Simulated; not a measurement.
# AlRh (Pm-3m): reference runs

How does AlRh come out in PBEsol? The cell is run as given and disturbed.

Program: an electronic-structure code. These are calculated values, not measurements. Logs are shortened: lines on timing, memory, paths and dates and some standing lists are left out, and cuts for length are marked.

## 1. The crystal as given

The structure is cubic, space group Pm-3m (No. 221). The conventional cell has a = 2.977 Å, b = 2.977 Å, c = 2.977 Å, α = 90.00°, β = 90.00°, γ = 90.00°. Rh (site symmetry m-3m) is surrounded by 8 Al at 2.58 Å. Al (site symmetry m-3m) has 8 Rh at 2.58 Å as nearest neighbours.

The cell comes from a database or a generator and needn't be the stable form of this composition.

## 2. Single point, PBEsol

Contents of input.yaml:

```yaml
crystal:
  lattice:
    - [2.97732247, 0.0, 0.0]
    - [0.0, 2.97732247, 0.0]
    - [0.0, 0.0, 2.97732247]
  atoms:
    - { symbol: Rh, position: [0.5, 0.5, 0.5] }
    - { symbol: Al, position: [0.0, 0.0, 0.0] }
hamiltonian:
  xc: pbesol
  pseudopotentials: { kind: paw }
kpoints:
  mp_grid: { grid: [9, 9, 9] }
scf:
  occupations: { method: fermi_dirac, width: 0.05 }
output:
  forces: true
  stress: true
  eigenvalues: true
```

Potentials or basis: built-in PAW.

Command:

```bash
$ dft run input.yaml --threads 2 --pin off --max-ram 5632MiB --backend cpu --events-out ev --progress --plain --runs-dir out
```

The program printed:

```text
Warning: RAYON_NUM_THREADS=2 ignored (pool sized by the plan → 2); use --threads N
Engine: dft, x86_64-unknown-linux-gnu
Pseudopotentials: kind: paw
Pseudopotential: Rh, paw, valence charge 17, recommended cutoff 420 eV (normal), Rh.paw
Pseudopotential: Al, paw, valence charge 3, recommended cutoff 420 eV (normal), Al.paw
Functional definition: PBEsol
  exchange = pbesol_x
  correlation = pbesol_c
Crystal: 2 atoms, lattice volume = 26.392 Å³
Basis set: ecut = 420 eV, 485 PW (Γ), exchange–correlation on 40×40×40 points (8 copies of the dense FFT grid, shifted against one another)
Bands: 14, of which v1, the nominal top of the filled ones, is band 10 counted from 1 (9 counted from 0)
Symmetry: 48 space group operations
Space group: Pm-3m (ITA 221), of the structure as read, at distance tolerance 3.0e-5 Å
k-points: 35 of 729
Non-local potential: Rh, projectors of the file, l = 0: 3, l = 1: 2, l = 2: 2, l = 3: 1
Non-local potential: Al, projectors of the file, l = 0: 2, l = 1: 2, l = 2: 1
PAW form: soft (Blöchl's): semilocal exchange-correlation on the pseudo side does not see the compensation charge
PAW frozen core: Rh, regenerated for the run's functional, and the local potential with it (the file was generated under x = pbe(κ = 0.804, μ = 0.2195149727645171), c = pbe(β = 0.06672455060314922))
PAW frozen core: Al, regenerated for the run's functional, and the local potential with it (the file was generated under x = pbe(κ = 0.804, μ = 0.2195149727645171), c = pbe(β = 0.06672455060314922))
PAW one-centre angular grid: Rh, 590 points (default); XC on 64 Gauss nodes
PAW one-centre angular grid: Al, 110 points (default); XC on 64 Gauss nodes
Initial density: superposition of atomic densities (neutral atoms: chi_scale 0, normalization atom), corrected by the library's trained network
Initial wavefunctions: pseudopotential atomic-orbital guess
Functional: x = pbesol(κ = 0.804, μ = 0.12345679012345678), c = pbesol(β = 0.046)
SCF iter   1: F=—  HF=-6865.480395 eV  |F-HF|=—  |Δ(HF+E_count)|=         —  Δρ=8.59e-3  dr2=2.01e-2  ethr=1.77e-3  ⟨swp⟩=5.1  Hψ=2446  notcnv=0
preconditioner: auto → none  [insulator: Δε(μ)=0.249 eV  Ē_g=9.323 eV  σ=0.050 eV  W_gap=0.78  n_scr=6 (ndim 8)  ℏωp=25.0 eV  f_vac=0.000  D(μ)=0.25/eV (n_scr^D=0)  ε∞_Penn≈8.2]
SCF iter   2: F=—  HF=-6865.476735 eV  |F-HF|=—  |Δ(HF+E_count)|=   3.66e-3  Δρ=1.80e-3  dr2=5.98e-4  ethr=1.01e-4  ⟨swp⟩=2.9  Hψ=1036  notcnv=0  defer=1
SCF iter   3: F=—  HF=-6865.476625 eV  |F-HF|=—  |Δ(HF+E_count)|=   1.09e-4  Δρ=5.78e-4  dr2=3.79e-5  ethr=2.99e-6  ⟨swp⟩=1.4  Hψ=536  notcnv=0  defer=1
SCF iter   4: F=—  HF=-6865.476502 eV  |F-HF|=—  |Δ(HF+E_count)|=   1.23e-4  Δρ=3.33e-5  dr2=6.87e-8  ethr=5.00e-10  ⟨swp⟩=4.8  Hψ=2485  notcnv=0
iter 5 did not close the SCF: its close was put off for the readings that it lacked (scf_convergence_deferred on its scf_iter line)
SCF iter   5: F=-6865.476502 eV  HF=-6865.476502 eV  |F-HF|=3.16e-9  |Δ(HF+E_count)|=   6.58e-8  Δρ=5.69e-6  dr2=5.33e-9  ethr=3.43e-10  ⟨swp⟩=2.0  Hψ=844  notcnv=0
SCF iter   6: F=-6865.476502 eV  HF=-6865.476502 eV  |F-HF|=3.64e-12  |Δ(HF+E_count)|=  3.67e-10  Δρ=7.45e-7  dr2=2.67e-11  ethr=2.66e-11  ⟨swp⟩=1.6  Hψ=1468  notcnv=0
SCF 1 converged in 6 iterations: F = -6865.476502 eV  dr2 = 2.67e-11
SCF converged after 6 iterations
Free energy (F): -6865.476502 eV
Harris-Foulkes:  -6865.476502 eV  (|F-HF|=3.64e-12)
Internal energy: -6865.474133 eV  (E = F + TS)
E sigma→0 (E₀):  -6865.475318 eV
Entropy (-TS):   -0.002369 eV (-1.185 meV/atom)
Fermi energy:    16.916645 eV
--- Per-component energies (eV) ---
  E_band       = -147.013563
  E_kinetic    = 602.949919
  E_local      = -2172.526508  (includes V_loc(G=0)·N_el)
  E_nonlocal   = 366.860335
  E_hartree    = 821.547420
  E_xc         = -262.547490
  E_vxc        = -310.461461  (∫ρ·V_xc dr)
  E_paw        = -3979.608648  (= ΣΔE_a)
  E_vpaw       = -276.931667  (= ΣTr[D̂ρ^β])
  E_aug_tail   = 0.000831  (compensation charges beyond the density's cutoff)
  E_ewald      = -2242.445331
  E_core_change = 0.295339  (= ΣΔE_core)
  E_smearing   = -0.002369  (= −TS)
  E_closure    = 0.000000  (closes the sum)
  Σ components = -6865.476502   (vs F -6865.476502, Δ=0.00e0)
--- Forces (eV/Å), atoms counted from 1 ---
  atom   1  Rh     0.00000000    -0.00000000    -0.00000000
  atom   2  Al    -0.00000000    -0.00000000    -0.00000000
  max |Σ_I F_I| component: 5.09e-29 eV/Å
--- Stress (GPa, compression-positive) ---
       -1.225972      -0.000000      -0.000000
        0.000000      -1.225972       0.000000
        0.000000       0.000000      -1.225972
  P = ⅓ Tr σ = -1.2260 GPa (-12.260 kbar)
--- Band table (eV; the first three rows and the last of 35) ---
  k-point 0: bands = ["-61.7927", "-29.6843", "-29.6843", "-29.6843", "6.1297", "11.9921", "11.9921", "15.2790", "15.2790", "15.2790", "22.0236", "22.0236", "22.0236", "26.5335"]
  k-point 1: bands = ["-61.7915", "-29.7019", "-29.6829", "-29.6829", "6.3631", "12.0650", "12.0682", "15.0529", "15.0529", "15.3030", "20.8530", "22.4395", "22.4395", "26.1406"]
  k-point 2: bands = ["-61.7884", "-29.7464", "-29.6792", "-29.6792", "7.0401", "12.1541", "12.2581", "14.5556", "14.5556", "15.3645", "18.9987", "23.5079", "23.5079", "25.2242"]
  k-point 34: bands = ["-61.7629", "-29.7977", "-29.7974", "-29.7974", "10.9852", "11.1886", "11.1886", "16.1997", "16.1997", "18.6367", "19.1421", "20.0088", "20.0088", "23.9650"]
```

It took 0.7 s on 2 threads of AMD EPYC 7R13 (Zen 3), shared host; peak memory 0.3 GiB.

Results:

```
Free energy            : -6865.4765 eV
Pressure               : -1.2 GPa
Band gap on the k mesh : none (metal or under the smearing width)
```

Caveat: the PAW data sets come from PBE, with cores solved anew for the run's functional, which leaves a small shift of forces and pressure.

## 3. Single point, PBEsol (atoms moved at random, drawn with an rms of 0.05 Å)

input.yaml: that of step 2 with these lines changed.

```diff
@@ -6,4 +6,4 @@
   atoms:
-    - { symbol: Rh, position: [0.5, 0.5, 0.5] }
-    - { symbol: Al, position: [0.0, 0.0, 0.0] }
+    - { symbol: Rh, position: [0.524449, 0.522781, 0.511015] }
+    - { symbol: Al, position: [-0.007224, 0.006391, 0.001555] }
 hamiltonian:
```

Potentials or basis: built-in PAW.

Command:

```bash
$ dft run input.yaml --threads 2 --pin off --max-ram 5632MiB --backend cpu --events-out ev --progress --plain --runs-dir out
```

Run time: 4.1 s. Hardware: 2 threads of AMD EPYC 7R13 (Zen 3), shared host; peak memory 0.48 GiB.

Results (log left out):

```yaml
Free_energy: -6865.4376 eV
Pressure: -0.3 GPa
Largest_force: 0.715 eV/Å
Band_gap_on_the_k_mesh: none (metal or under the smearing width)
```

Forces on the atoms (eV/Å):
```
Rh  -0.610 -0.323 -0.187
Al   0.610  0.323  0.187
```

Stress tensor (GPa, compression positive):
```
-0.54  0.73  0.42
 0.73 -0.25  0.22
 0.42  0.22 -0.18
```

Levels at points of the mesh, in eV from the Fermi level:
```csv
k point,band 7,band 8,band 9,band 10,band 11,band 12,band 13,band 14
"(0.00, 0.00, 0.00)",-4.93,-1.67,-1.64,-1.64,5.11,5.12,5.15,9.63
```

Caveat: the PAW data sets come from PBE, with cores solved anew for the run's functional, which leaves a small shift of forces and pressure.
